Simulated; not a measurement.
An input for the program (LiBr):

File input.yaml:

```yaml
crystal:
  lattice:
    - [0.0, 2.75065, 2.75065]
    - [2.75065, 0.0, 2.75065]
    - [2.75065, 2.75065, 0.0]
  atoms:
    - { symbol: Br, position_ang: [2.75065, 2.75065, 2.75065] }
    - { symbol: Li, position_ang: [0.0, 0.0, 0.0] }
hamiltonian:
  xc: r2scan
  pseudopotentials: { kind: paw_fr }
  dispersion: rvv10
magnetization:
  noncollinear: true
  spin_orbit: true
kpoints:
  mp_grid: { grid: [8, 8, 8] }
scf:
  occupations: { method: methfessel_paxton, width: 0.1 }
output:
  forces: true
  stress: true
  eigenvalues: true
  xc_energy_on_converged_density: [lda, pbe, pbesol, rpbe, revpbe, blyp]
```

Potentials or basis: built-in PAW.

Launch:

```console
$ dft run input.yaml --threads 1 --pin off --max-ram 2560MiB --backend cpu --events-out ev --progress --plain --runs-dir out
```

**Question.** What does the program do with it?

**Answer.** The run stopped without a result. It printed:

Output:

```text
Error: output.xc_energy_on_converged_density with hamiltonian.dispersion: rvv10 — rVV10 stands in the run's components.e_xc, and no spelling names it: the densities would be reported as the semilocal parent's, and the run's own functional could not be listed; converge with dispersion: none
```

Cost: the run behind this (2 atoms in its input) lasted 0.01 s of wall time on one thread of Arm Neoverse V2. The host was shared with other jobs. The program was a development build.
